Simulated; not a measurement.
# Na2MgSiO4: a short molecular-dynamics run, part 2 of 2

A trajectory of Na2MgSiO4, a database structure with 16 atoms that was not relaxed first: 40 steps of 1 fs at constant energy, with velocities drawn for 2000 K.

DFT PBE, plane waves, PAW, scalar-relativistic, no spin polarisation. The steps go on from the part before.

### 4 Frames and traces

The trajectory, every 3 steps (energies from step 0); msd is the mean square displacement from the start, the centre of mass held:

```
time (fs)  T (K)  potential energy change (meV/atom)  total energy change (meV/atom)  msd Na (Å²)  msd O (Å²)  msd Mg (Å²)  msd Si (Å²)
      0.0   2000                                 0.0                            0.00        0.000       0.000        0.000        0.000
      3.0   1910                                11.0                            0.03        0.003       0.002        0.001        0.001
      6.0   1644                                43.2                            0.15        0.013       0.008        0.003        0.003
      9.0   1342                                80.0                            0.26        0.029       0.015        0.007        0.005
     12.0   1121                               106.7                            0.27        0.050       0.023        0.011        0.007
     15.0   1011                               120.1                            0.25        0.074       0.030        0.013        0.007
     18.0    979                               123.9                            0.20        0.101       0.035        0.016        0.007
     21.0    975                               124.3                            0.16        0.128       0.040        0.017        0.008
     24.0    955                               126.8                            0.15        0.154       0.043        0.020        0.010
     27.0    906                               132.8                            0.18        0.179       0.046        0.022        0.014
     30.0    858                               138.6                            0.22        0.203       0.049        0.026        0.020
     33.0    853                               139.2                            0.21        0.226       0.051        0.031        0.027
     36.0    881                               135.7                            0.15        0.246       0.053        0.036        0.033
     39.0    876                               136.3                            0.11        0.264       0.057        0.041        0.039
     40.0    857                               138.7                            0.11        0.270       0.058        0.042        0.040
```

time (fs), T (K) and a bar:
```
      0.0       2000 ##############################
      2.0       1964 #############################
      3.0       1910 ############################
      5.0       1745 #######################
      7.0       1540 ##################
      9.0       1342 #############
     10.0       1256 ###########
     12.0       1121 #######
     14.0       1037 #####
     16.0        994 ####
     17.0        984 ###
     19.0        977 ###
     21.0        975 ###
     23.0        965 ###
     24.0        955 ###
     26.0        924 ##
     28.0        887 #
     30.0        858 
     31.0        850 
     33.0        853 
     35.0        872 #
     37.0        887 #
     38.0        886 #
     40.0        857
```

Pair distribution over the second half of the run:

| r (Å) | g O–O | g O–Na | g O–Mg |
| --- | --- | --- | --- |
| 0.68 | 0.00 | 0.00 | 0.00 |
| 0.84 | 0.00 | 0.00 | 0.00 |
| 1.00 | 0.00 | 0.00 | 0.00 |
| 1.16 | 0.00 | 0.00 | 0.00 |
| 1.32 | 0.00 | 0.00 | 0.00 |
| 1.48 | 0.00 | 0.00 | 0.00 |
| 1.64 | 0.00 | 0.00 | 0.00 |
| 1.80 | 0.00 | 0.02 | 2.70 |
| 1.96 | 0.00 | 0.33 | 8.71 |
| 2.12 | 0.00 | 3.25 | 1.96 |
| 2.28 | 0.00 | 1.74 | 0.00 |
| 2.44 | 0.74 | 1.31 | 0.00 |
| 2.60 | 2.73 | 2.02 | 0.00 |

First peaks of g(r) (not always the tallest), and, where a minimum follows, the mean number of second-named atoms round a first-named one up to the next minimum:

```csv
pair,peak (Å),height,minimum (Å),neighbours
O–Na,2.20,3.4,-,-
O–Mg,1.96,8.7,2.28,1.0
```

### 5 Positions and forces

Extended XYZ, with forces in eV/Å:

```xyz
16
Lattice="7.046 0.000 0.000 0.000 5.508 0.000 0.003 0.000 5.283" Properties=species:S:1:pos:R:3:forces:R:3 pbc="T T T" time_fs=7.0 T=1540 dE=0.8948
O     5.043    3.347    2.390    0.794   -1.375   -0.638
O     1.419    2.211    4.938    1.922    1.641    0.003
O     2.046    3.943    1.622   -0.274   -0.100    3.035
O     5.566    1.639    4.325   -1.148   -0.930   -1.416
Mg    0.051    1.080    0.029   -1.039   -1.541    0.212
Mg    3.573    4.475    2.623   -0.614    0.550    0.551
O     6.734    1.137    1.945   -1.950    0.645    0.663
O     3.100    4.386    4.550   -0.558   -0.718    0.276
O     3.908    0.833    2.136    1.440    1.104    0.861
O     0.445    4.688    4.891   -0.489    0.156    0.351
Na    3.396    1.035    5.110    0.254   -0.021    0.173
Na    6.969    4.424    2.687    0.404    0.263   -0.169
Na    5.239    3.551    5.134   -0.011    0.965    0.426
Na    1.711    1.841    2.543    0.309   -0.038    0.193
Si    1.732    3.807    0.113    0.344   -0.214   -4.587
Si    5.283    1.712    2.665    0.616   -0.385    0.066
16
Lattice="7.046 0.000 0.000 0.000 5.508 0.000 0.003 0.000 5.283" Properties=species:S:1:pos:R:3:forces:R:3 pbc="T T T" time_fs=13.0 T=1073 dE=1.8009
O     5.052    3.353    2.453    1.016   -1.900   -0.942
O     1.365    2.253    4.933    2.640    2.012   -0.074
O     2.112    3.946    1.660   -1.327   -0.501    1.122
O     5.612    1.675    4.324   -1.263   -2.185   -1.878
Mg    0.080    1.104    0.056   -1.753   -2.242    0.329
Mg    3.605    4.476    2.614   -0.587    0.995    0.785
O     6.798    1.124    1.985   -2.679    0.693    0.466
O     3.098    4.410    4.550   -0.649   -0.978    0.313
O     3.915    0.835    2.054    1.920    1.282    1.389
O     0.461    4.723    4.895   -0.403    0.125    0.693
Na    3.320    1.045    5.014    0.430    0.004    0.355
Na    6.940    4.374    2.772    0.658    0.464   -0.335
Na    5.197    3.437    5.082   -0.275    2.123    0.956
Na    1.672    1.870    2.530    0.688   -0.009    0.307
Si    1.725    3.822    0.131    0.875    0.365   -3.542
Si    5.302    1.699    2.660    0.709   -0.248    0.054
16
Lattice="7.046 0.000 0.000 0.000 5.508 0.000 0.003 0.000 5.283" Properties=species:S:1:pos:R:3:forces:R:3 pbc="T T T" time_fs=20.0 T=977 dE=1.9870
O     5.088    3.312    2.500    0.284   -0.599   -1.182
O     1.368    2.349    4.926    1.107   -0.728   -0.268
O     2.151    3.936    1.729   -2.381   -0.596   -1.838
O     5.633    1.656    4.277   -0.792   -2.905   -0.487
Mg    0.084    1.096    0.094   -1.249   -1.116    0.042
Mg    3.635    4.494    2.618    0.095    0.899    0.632
O     6.802    1.127    2.041   -1.785    0.237   -0.577
O     3.079    4.411    4.557    0.056   -0.580   -0.083
O     3.974    0.871    1.995    1.337    0.526    1.481
O     0.468    4.767    4.918   -0.268    0.107    0.741
Na    3.240    1.057    4.908    0.629    0.023    0.541
Na    6.919    4.326    2.864    0.867    0.631   -0.537
Na    5.143    3.346    5.040   -0.493    2.622    1.327
Na    1.639    1.903    2.521    0.916    0.013    0.313
Si    1.732    3.847    0.103    1.432    1.607    0.140
Si    5.334    1.680    2.655    0.244   -0.143   -0.247
16
Lattice="7.046 0.000 0.000 0.000 5.508 0.000 0.003 0.000 5.283" Properties=species:S:1:pos:R:3:forces:R:3 pbc="T T T" time_fs=27.0 T=906 dE=2.1248
O     5.132    3.256    2.513   -0.569    1.490   -1.115
O     1.405    2.424    4.910   -0.328   -2.766   -0.455
O     2.126    3.911    1.751   -1.357    0.231   -1.915
O     5.630    1.556    4.219   -0.697   -2.025    2.120
Mg    0.064    1.066    0.132   -0.839    0.451   -0.199
Mg    3.664    4.529    2.633    0.020    0.232   -0.118
O     6.758    1.136    2.078    1.166   -0.658   -2.077
O     3.063    4.398    4.561    1.546    0.440   -0.933
O     4.069    0.921    1.979   -0.624   -0.965    0.777
O     0.469    4.814    4.962    0.172   -0.355    0.443
Na    3.173    1.069    4.813    0.812    0.035    0.642
Na    6.915    4.290    2.946    0.923    0.719   -0.666
Na    5.080    3.305    5.024   -0.202    1.689    1.077
Na    1.625    1.936    2.519    0.736   -0.117    0.237
Si    1.760    3.897    0.074    0.029    1.228    2.248
Si    5.369    1.660    2.646   -0.788    0.371   -0.064
16
Lattice="7.046 0.000 0.000 0.000 5.508 0.000 0.003 0.000 5.283" Properties=species:S:1:pos:R:3:forces:R:3 pbc="T T T" time_fs=33.0 T=853 dE=2.2280
O     5.158    3.239    2.498   -0.717    1.924   -0.663
O     1.431    2.431    4.887   -0.500   -1.385   -0.119
O     2.071    3.894    1.726    0.081    0.999   -0.758
O     5.610    1.422    4.212   -1.013   -0.788    2.131
Mg    0.033    1.046    0.162   -0.592    1.328   -0.439
Mg    3.690    4.563    2.645   -0.325   -0.243   -0.690
O     6.743    1.131    2.065    2.582   -0.887   -2.183
O     3.083    4.394    4.545    1.693    0.833   -0.988
O     4.137    0.942    1.984   -2.576   -2.052   -0.140
O     0.472    4.846    5.011    0.544   -0.885   -0.036
Na    3.129    1.080    4.742    0.962    0.014    0.678
Na    6.927    4.271    3.005    0.871    0.752   -0.698
Na    5.022    3.299    5.028    0.167    0.839    0.806
Na    1.624    1.962    2.520    0.525   -0.265    0.178
Si    1.785    3.954    0.076   -1.200   -1.220    1.711
Si    5.391    1.647    2.639   -0.502    1.036    1.210
16
Lattice="7.046 0.000 0.000 0.000 5.508 0.000 0.003 0.000 5.283" Properties=species:S:1:pos:R:3:forces:R:3 pbc="T T T" time_fs=40.0 T=857 dE=2.2186
O     5.170    3.265    2.463   -0.280    0.358   -0.026
O     1.449    2.404    4.857   -0.518    0.478    0.268
O     2.011    3.900    1.681    1.319    1.107    1.447
O     5.559    1.246    4.255   -1.175    0.788   -0.241
Mg   -0.013    1.046    0.188    0.113    1.302   -1.451
Mg    3.714    4.599    2.647   -0.569   -0.517   -0.956
O     6.786    1.104    1.999    0.257    0.248    0.585
O     3.146    4.411    4.502   -0.346    0.318    0.379
O     4.151    0.916    1.987   -1.980   -1.221   -0.038
O     0.490    4.860    5.066    0.238   -0.650   -0.651
Na    3.096    1.093    4.672    1.099   -0.130    0.707
Na    6.957    4.264    3.060    0.744    0.774   -0.719
Na    4.958    3.308    5.048    0.501    0.311    0.698
Na    1.634    1.988    2.526    0.469   -0.332    0.075
Si    1.799    4.002    0.101   -0.305   -2.874   -1.258
Si    5.410    1.646    2.648    0.433    0.041    1.181
```

### 6 Outcome

This closing draws on all 2 parts.

| quantity | value |
| --- | --- |
| length | 40 steps of 1 fs |
| temperature, first and last step | 2000 and 857 K |
| temperature, second half | mean 900 K, from 849 to 977 K |
| potential energy, second half | +133 meV/atom from the start |
| largest change of the total energy | 0.28 meV/atom |
| mean square displacement, second half | Na 0.200, O 0.048, Mg 0.028, Si 0.022 Å² |

The temperature starts at 2000 K and averages 900 K in the second half, where it ranges from 849 to 977 K. The total energy strays from its start by at most 0.28 meV/atom, 0.2 % of the mean kinetic energy, which is good for a step of 1 fs. The farthest move is 0.68 Å against a mean nearest distance of 1.6 Å: a large displacement, and the run is too short to tell whether atoms leave their places. 40 fs on 16 atoms is far too short and small for converged averages.

The run behind this (16 atoms in its input) took 2.8 min of wall time on 2 threads of Arm Neoverse V1. Command: `dft run input.yaml --threads 2 --pin off --max-ram 2560MiB --backend cpu --events-out ev --progress --plain --runs-dir out`. The host was shared, so the time is rough. The program was a development build.
